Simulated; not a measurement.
A plane-wave DFT run (scalar-relativistic PAW potentials unless the input names others): input and command.

```yaml
crystal:
  lattice:
    - [4.6407070973, 0.0, 0.0]
    - [0.0, 4.6407070973, 0.0]
    - [0.0, 0.0, 6.51857481]
  atoms:
    - { symbol: K, position: [0.0, 0.0, 0.0] }
    - { symbol: K, position: [0.5, 0.5, 0.5] }
    - { symbol: B, position: [0.0, 0.0, 0.5] }
    - { symbol: B, position: [0.5, 0.5, 0.0] }
    - { symbol: H, position: [0.5, 0.2839064305, 0.891420959] }
    - { symbol: H, position: [-0.0449805294, -0.0502887036, 0.3179302278] }
    - { symbol: H, position: [0.5, 0.7160935695, 0.891420959] }
    - { symbol: H, position: [0.1106538121, 0.2389108274, 0.5179372041] }
    - { symbol: H, position: [0.1633172424, -0.1833700979, 0.5699725846] }
    - { symbol: H, position: [0.7160935695, 0.5, 0.108579041] }
    - { symbol: H, position: [-0.2289905252, -0.005252026, 0.5941599834] }
    - { symbol: H, position: [0.2839064305, 0.5, 0.108579041] }
basis:
  ecutwfc: 420
kpoints:
  mp_grid: { grid: [4, 4, 4] }
hamiltonian:
  xc: pbe
  dispersion: d3bj
scf:
  occupations: { method: gaussian, width: 0.02 }
  mixing: { algorithm: msr1, beta: 0.7, ndim: 2 }
output:
  forces: true
  eigenvalues: true
  stress: true
relax:
  adjacent_minimum: "off"
  f_tol: 0.04
  max_steps: 70
  cell: { stress_tol: 0.2 }
```

```bash
dft run input.yaml --threads 2 --pin off --max-ram 5120MiB --backend cpu --events-out ev --progress --plain --runs-dir out
```

Abridged log:
```
Basis set: ecut = 420 eV, 2757 PW (Γ), exchange–correlation on 64×64×90 points (8 copies of the dense FFT grid, shifted against one another)
Bands: 28, of which v1, the nominal top of the filled ones, is band 16 counted from 1 (15 counted from 0)
Symmetry: 1 space group operations
k-points: 36 of 64 (time reversal used)
SCF iter   1: F=—  HF=-3519.616001 eV  |F-HF|=—  |Δ(HF+E_count)|=         —  Δρ=1.16e-3  dr2=3.47e-3  ethr=1.77e-3  ⟨swp⟩=7.0  Hψ=5650  notcnv=0  defer=31
SCF iter   2: F=—  HF=-3519.615116 eV  |F-HF|=—  |Δ(HF+E_count)|=   8.85e-4  Δρ=5.03e-4  dr2=4.94e-4  ethr=1.08e-5  ⟨swp⟩=2.0  Hψ=1999  notcnv=0  defer=231
SCF iter   3: F=—  HF=-3519.615320 eV  |F-HF|=—  |Δ(HF+E_count)|=   2.05e-4  Δρ=1.71e-4  dr2=5.53e-5  ethr=1.54e-6  ⟨swp⟩=2.0  Hψ=1450  notcnv=0  defer=231
SCF iter   4: F=—  HF=-3519.615336 eV  |F-HF|=—  |Δ(HF+E_count)|=   1.58e-5  Δρ=5.98e-5  dr2=7.90e-6  ethr=1.73e-7  ⟨swp⟩=2.0  Hψ=1280  notcnv=0  defer=231
SCF iter   5: F=—  HF=-3519.615340 eV  |F-HF|=—  |Δ(HF+E_count)|=   3.43e-6  Δρ=2.27e-5  dr2=1.21e-6  ethr=2.47e-8  ⟨swp⟩=2.0  Hψ=1280  notcnv=0  defer=231
SCF iter   6: F=—  HF=-3519.615341 eV  |F-HF|=—  |Δ(HF+E_count)|=   8.67e-7  Δρ=1.02e-5  dr2=2.38e-7  ethr=3.78e-9  ⟨swp⟩=2.0  Hψ=1279  notcnv=0  defer=231
SCF iter   7: F=-3519.615341 eV  HF=-3519.615341 eV  |F-HF|=7.11e-9  |Δ(HF+E_count)|=   1.22e-7  Δρ=4.99e-6  dr2=4.87e-8  ethr=3.13e-10  ⟨swp⟩=9.9  Hψ=5307  notcnv=0
SCF 1 converged in 7 iterations: F = -3519.615341 eV  dr2 = 4.87e-8
relax step   1: F+E_penalty+E_count = -3519.61534072 eV  Δ(F+E_penalty+E_count) = +0.000e0 eV  max|allowed force component| = 1.042e0 eV/Å  Δτ_max = 0.0000 Å  P = +1.278 GPa  Ω = 140.385 Å³  (7 SCF iters, dr2 threshold 1.00e-7 eV, accepted)
Crystal: 12 atoms, lattice volume = 143.545 Å³
Basis set: ecut = 420 eV, 2797 PW (Γ), exchange–correlation on 64×64×90 points (8 copies of the dense FFT grid, shifted against one another)
Initial density: handed on by an earlier stage of this run
Initial wavefunctions: those handed on with the density
SCF iter   1: F=—  HF=-3519.956861 eV  |F-HF|=—  |Δ(HF+E_count)|=         —  Δρ=9.04e-3  dr2=1.09e-1  ethr=3.38e-4  ⟨swp⟩=1.7  Hψ=6085  notcnv=0
   ...
SCF iter   4: F=—  HF=-3520.124150 eV  |F-HF|=—  |Δ(HF+E_count)|=   2.33e-5  Δρ=5.25e-5  dr2=4.70e-6  ethr=1.68e-7  ⟨swp⟩=2.0  Hψ=1274  notcnv=0
SCF iter   5: F=—  HF=-3520.124149 eV  |F-HF|=—  |Δ(HF+E_count)|=   1.06e-6  Δρ=1.71e-5  dr2=3.52e-7  ethr=1.47e-8  ⟨swp⟩=2.0  Hψ=1280  notcnv=0
SCF iter   6: F=—  HF=-3520.124150 eV  |F-HF|=—  |Δ(HF+E_count)|=   1.16e-6  Δρ=4.66e-6  dr2=3.91e-8  ethr=1.10e-9  ⟨swp⟩=2.4  Hψ=1235  notcnv=0
SCF iter   7: F=—  HF=-3520.124150 eV  |F-HF|=—  |Δ(HF+E_count)|=   1.98e-8  Δρ=2.21e-6  dr2=9.62e-9  ethr=1.22e-10  ⟨swp⟩=2.0  Hψ=1293  notcnv=0
SCF iter   8: F=-3520.124150 eV  HF=-3520.124150 eV  |F-HF|=4.07e-10  |Δ(HF+E_count)|=   1.64e-9  Δρ=6.12e-7  dr2=7.91e-10  ethr=6.00e-12  ⟨swp⟩=3.7  Hψ=3355  notcnv=0
SCF 11 converged in 8 iterations: F = -3520.124150 eV  dr2 = 7.91e-10
relax step  11: F+E_penalty+E_count = -3520.12415045 eV  Δ(F+E_penalty+E_count) = -7.101e-4 eV  max|allowed force component| = 8.586e-3 eV/Å  Δτ_max = 0.0287 Å  P = -0.013 GPa  Ω = 141.520 Å³  energy of the carried Pulay correction = -9.830e-4 eV  (8 SCF iters, accepted)
Initial wavefunctions: pseudopotential atomic-orbital guess (no wavefunctions were taken with the density)
SCF iter   1: F=—  HF=-3520.125058 eV  |F-HF|=—  |Δ(HF+E_count)|=         —  Δρ=4.01e-5  dr2=1.18e-7  ethr=1.27e-7  ⟨swp⟩=3.4  Hψ=8739  notcnv=0
SCF iter   2: F=—  HF=-3520.125125 eV  |F-HF|=—  |Δ(HF+E_count)|=   6.64e-5  Δρ=1.26e-5  dr2=1.28e-8  ethr=3.70e-10  ⟨swp⟩=2.0  Hψ=1589  notcnv=0
SCF iter   3: F=-3520.125132 eV  HF=-3520.125132 eV  |F-HF|=3.23e-9  |Δ(HF+E_count)|=   7.90e-6  Δρ=6.69e-7  dr2=3.01e-10  ethr=6.00e-12  ⟨swp⟩=6.5  Hψ=4455  notcnv=0
SCF 12 converged in 3 iterations: F = -3520.125132 eV  dr2 = 3.01e-10
SCF converged after 3 iterations
Free energy (F): -3520.125132 eV
Harris-Foulkes:  -3520.125132 eV  (|F-HF|=3.23e-9)
Internal energy: -3520.125132 eV  (E = F + TS)
E sigma→0 (E₀):  -3520.125132 eV
Fermi energy:    2.155028 eV
  E_disp       = -1.036486  (pairwise vdW)
--- Forces (eV/Å), atoms counted from 1 ---
  atom   1  K      0.00009044     0.00140757     0.00466423
  atom   2  K     -0.00207262    -0.00181036    -0.00167781
  atom   3  B      0.00415437     0.00661188     0.00071919
  atom   4  B     -0.00404594    -0.00123816    -0.00432836
  atom   5  H      0.00068630     0.00235860     0.00093841
  atom   6  H     -0.00031779    -0.00193798     0.00332802
  atom   7  H      0.00087461    -0.00202597     0.00117705
  atom   8  H     -0.00371989    -0.00861542     0.00369724
  atom   9  H     -0.00429498     0.00528892    -0.00213821
  atom  10  H      0.00120329    -0.00035495    -0.00033006
  atom  11  H      0.00431272     0.00038671    -0.00395525
  atom  12  H      0.00312786    -0.00006972    -0.00209272
--- Stress (GPa, compression-positive) ---
       -0.007057       0.000747       0.001496
        0.000748      -0.012221       0.006833
        0.001496       0.006833      -0.004419
  P = ⅓ Tr σ = -0.0079 GPa (-0.079 kbar)
--- Relaxed structure (11 steps of the walk, 10 accepted, 1 SCFs on fresh bases) ---
  F+E_penalty+E_count = -3520.12513243 eV   max|allowed force component| = 8.616e-3 eV/Å   (the final SCF, on the basis selected at the relaxed cell)
  cell:  # Å, volume = 141.5204 Å³
    - [4.64240869, -2.58510131e-5, 0.00096375]
    - [-2.58510131e-5, 4.64362536, -9.06210938e-5]
    - [0.00135373, -0.00012729, 6.56475375]
  atoms:
    - { symbol: K, position: [-0.00022078, 8.78056204e-5, -0.00042838] }
    - { symbol: K, position: [0.50048816, 0.49994673, 0.50016142] }
    - { symbol: B, position: [0.00018093, -6.92183903e-5, 0.49978886] }
    - { symbol: B, position: [0.49972245, 0.50006092, 0.00028875] }
    - { symbol: H, position: [0.49963632, 0.28431725, 0.89235497] }
    - { symbol: H, position: [-0.00064792, -0.21462521, 0.39075409] }
    - { symbol: H, position: [0.49981150, 0.71577809, 0.89235927] }
    - { symbol: H, position: [0.00159235, 0.21683835, 0.39298186] }
    - { symbol: H, position: [0.21586607, -0.00237848, 0.60777729] }
    - { symbol: H, position: [0.71547626, 0.49997882, 0.10811799] }
    - { symbol: H, position: [-0.21577723, -8.16941801e-5, 0.60764461] }
    - { symbol: H, position: [0.28387186, 0.50014660, 0.10819921] }
```

Apart from outputs and empty bands, the input differs from a reference run on usual settings in scf.mixing.algorithm: not typed → "msr1"; scf.mixing.beta: not typed → 0.7; scf.mixing.ndim: not typed → 2. The reference, at the same start, ended its own course with a relaxed volume of 11.79 Å³/atom, pressure -0.01 GPa, largest force 0.009 eV/Å, gap on the mesh 6.12 eV. This run converged in 73 SCF iterations over all its steps (reference: 67) with an energy at zero smearing within 0.01 meV/atom of the reference's, a relaxed volume of 11.79 Å³/atom, pressure -0.01 GPa, largest force 0.010 eV/Å, gap on the mesh 6.12 eV.

The run took 58 s on 2 threads of AMD EPYC 7B13 (Zen 3) (shared host), peak memory 0.5 GiB.